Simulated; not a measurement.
**Straining Zr2Cu**

All numbers below come from DFT PBE, scalar-relativistic, plane waves, PAW. Run with 420 eV cutoff, 12×12×4 k-mesh, Gaussian smearing of 0.10 eV, no spin polarisation.

Starting point, cell and atoms relaxed:

```xyz
6
Lattice="3.2309 0.0000 0.0000 0.0000 3.2309 0.0000 0.0000 0.0000 11.2031" Properties=species:S:1:pos:R:3 pbc="T T T"
Zr    0.0000    0.0000    3.8743
Zr    1.6154    1.6154    1.7273
Zr    1.6154    1.6154    9.4758
Zr    0.0000    0.0000    7.3288
Cu    0.0000    0.0000    0.0000
Cu    1.6154    1.6154    5.6015
```

Deformation: all cell vectors scaled alike, the atoms relaxed, all within the symmetry that the strain leaves. Energies are extrapolated to zero smearing. Stress is positive in compression, on the Cartesian axes of the cell above.

| strain (%) | ΔE (meV/atom) | a (Å) | b (Å) | c (Å) | σxx (GPa) | σyy (GPa) | σzz (GPa) |
| --- | --- | --- | --- | --- | --- | --- | --- |
| -6.0 | ? | 3.037 | 3.037 | 10.531 | ? | ? | ? |
| -4.0 | 107.3 | 3.102 | 3.102 | 10.755 | 16.95 | 16.95 | 16.94 |
| -2.0 | 25.1 | 3.166 | 3.166 | 10.979 | 7.44 | 7.44 | 7.40 |
| +0.0 | 0.0 | 3.231 | 3.231 | 11.203 | -0.03 | -0.03 | 0.00 |
| +2.0 | ? | 3.296 | 3.296 | 11.427 | ? | ? | ? |
| +4.0 | 85.3 | 3.360 | 3.360 | 11.651 | -10.21 | -10.21 | -9.92 |
| +6.0 | 180.4 | 3.425 | 3.425 | 11.875 | -13.46 | -13.46 | -13.02 |

Question: Fill in the row at -6.0 %.

Answer: ΔE 256.8 meV/atom; σxx 28.86 GPa; σyy 28.86 GPa; σzz 29.11 GPa.

Question: Fill in the row at +2.0 %.

Answer: ΔE 22.7 meV/atom; σxx -5.81 GPa; σyy -5.81 GPa; σzz -5.66 GPa.

Wall-clock times with 6 atoms in the input, where recorded: PBE single point, 7.6 s; PBE relaxation (6 runs), 40 to 70 s each. They ran on one thread (processor not recorded). Launch command: `dft run input.yaml --threads 1 --pin off --max-ram 1331MiB --backend cpu --events-out ev --progress --plain --runs-dir out`. The times give a sense of scale, and aren't a controlled comparison. The program was a development build.
